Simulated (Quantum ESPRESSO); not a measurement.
AlAs:

```xyz
2
Lattice="0.0000 2.8304 2.8304 2.8304 0.0000 2.8304 2.8304 2.8304 0.0000" Properties=species:S:1:pos:R:3 pbc="T T T"
As    4.2456    4.2456    4.2456
Al    0.0000    0.0000    0.0000
```

Base run:

| Item | Value |
| --- | --- |
| Program | Quantum ESPRESSO 7.5 |
| Functional | PW86PBE |
| Potentials or basis | PseudoDojo 0.4.1 SR PBE standard |
| Cutoff | 1143 eV |
| Density cutoff | 4572 eV |
| k mesh | 8 × 8 × 8 |
| Occupations | fermi-dirac, width 0.05 eV |
| Spin | no spin polarisation |

Its results: band gap on the k mesh 1.57 eV, indirect (least direct gap 2.07 eV); pressure 4.4 GPa.

Problem. The run is repeated on the same cell with these changes: functional from PW86PBE to HCTH. What comes out?

Solution. Band gap on the k mesh 1.76 eV, indirect (least direct gap 2.23 eV); pressure 4.2 GPa.

Caveats: the potentials were made for another functional, which shifts forces and pressure.

Wall-clock times with 2 atoms in the input: HCTH band structure, 61 s; PW86PBE band structure, 63 s. They ran on one thread of Arm Neoverse V2. Each time covers all that its run computed. The hosts were shared, so the times are rough.
